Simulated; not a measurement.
# Calculated field gradients at the nuclei for Ge2Pt

The cell is a COD entry, ions relaxed with PBE at fixed cell.

```cif
data_Ge2Pt
_symmetry_space_group_name_H-M 'Pnnm'
_symmetry_Int_Tables_number 58
_cell_length_a 5.7790
_cell_length_b 6.1970
_cell_length_c 2.9140
_cell_angle_alpha 90.000
_cell_angle_beta 90.000
_cell_angle_gamma 90.000
loop_
_atom_site_label
_atom_site_type_symbol
_atom_site_symmetry_multiplicity
_atom_site_Wyckoff_symbol
_atom_site_fract_x
_atom_site_fract_y
_atom_site_fract_z
Ge Ge 4 g 0.1657 0.6281 0.0000
Pt Pt 2 a 0.0000 0.0000 0.0000
```

One atom of each set is listed.

All values are calculated (DFT, r2SCAN, plane waves and PAW, scalar-relativistic, 500 eV cutoff, Γ-centred 8×8×16 k-points, Fermi–Dirac smearing 0.05 eV), not measured.

V_zz is the principal component of the electric field gradient with the largest magnitude, η = (V_xx − V_yy)/V_zz and C_Q = eQV_zz/h.

Ge-73: I = 9/2, Q = -196.0 mb. Q values from Pyykkö, Mol. Phys. 116, 1328 (2018).

(1) What field gradients does the calculation give at each kind of site?

Results:

(1) 

```tsv
site	atoms	first shell	V_zz (10²¹ V/m²)	η	C_Q (MHz)
Ge	4	3 Ge at 2.49–2.91 Å, 3 Pt at 2.50–2.55 Å	10.36	0.55	-49.1
Pt	2	6 Ge at 2.50–2.55 Å, 2 Pt at 2.91 Å	18.00	0.35	–
```

Pt has no stable isotope with a ground-state quadrupole moment in the table, so no C_Q is given.

The run finds no gap above 0.1 eV (a metal, or nearly one), so the gradients can move by 10 % or more with the k-mesh. Spin–orbit coupling is left out, which by the program's warning shifts gradients at and beside heavy atoms such as Pt by some per cent, and by up to a factor of two. With these PAW files V_zz is typically within 2 to 3 % of all-electron values, but misses above 10 % occur on Pt.

Hardware: 1 thread of AMD EPYC 9R45 (Zen 5) (x86_64; 16 cores open to the job, memory cap 3.0 GiB, no GPU), a shared host with a load of 0.3 a core. Wall time 51 s, CPU time 51 s, peak memory 1.4 GiB.
